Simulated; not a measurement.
## CsHgBr₃: strain energy, fitted

CsHgBr₃, Pm-3m, a = 5.602 Å. The structure is a COD entry; whether it is the stable form wasn't checked. The program: r2SCAN, PAW, 500 eV, Γ-centred 6×6×6 mesh on 5 atoms, Gaussian smearing 0.10 eV; no spin polarisation. Series: biaxial strain in the a-b plane, c and atoms relaxed; x is the strain in per cent. y is the free energy over the unstrained cell, V0 = 35.156 Å³/atom.

```
x (%) y (meV/atom)
 -3.0             ?
 -2.0          4.29
 -1.0          1.02
  0.0          0.00
  1.0          1.02
  2.0          3.94
  3.0          8.57
```

Fit y = c2 x² + c3 x³ to the other rows, turn c2 into a modulus, and predict the missing energy.

Least squares on the rows shown. y = 1.025 x² − 0.02391 x³. In eV per unit strain² c2 is 10.25; M is the biaxial modulus (E = M V0 ε²): 10.25 × 160.2 / (35.156) = 47 GPa. The unstrained cell keeps some stress along the strain, worth a slope of 0.05 meV/atom per %, which the form leaves out. At x = -3.0 the fit asked for gives 9.87 meV/atom. The run gave 10.17 meV/atom, so the fit is 0.30 meV/atom too low, 2.9 % of the span of the series, against an rms of 0.02 meV/atom on the fitted rows. The row lies outside the fitted range. With a term in x⁴ added, a fit to the same known rows predicts 9.75 meV/atom, further off still.

Spin–orbit coupling is left out, which can shift energies with elements as heavy as these.

Symmetry holds off the tilts and polar distortions that many cubic perovskites undergo.

Wall-clock times with 5 atoms in the input, where recorded: r2SCAN single point, 15 s; r2SCAN cell relaxation (6 runs), 94 s to 1.9 min each. They ran on one thread of Arm Neoverse V2. Launch command: `dft run input.yaml --threads 1 --pin off --max-ram 2560MiB --backend cpu --events-out ev --progress --plain --runs-dir out`. Each time covers all that its run computed. The hosts were shared with other jobs. The program was a development build.
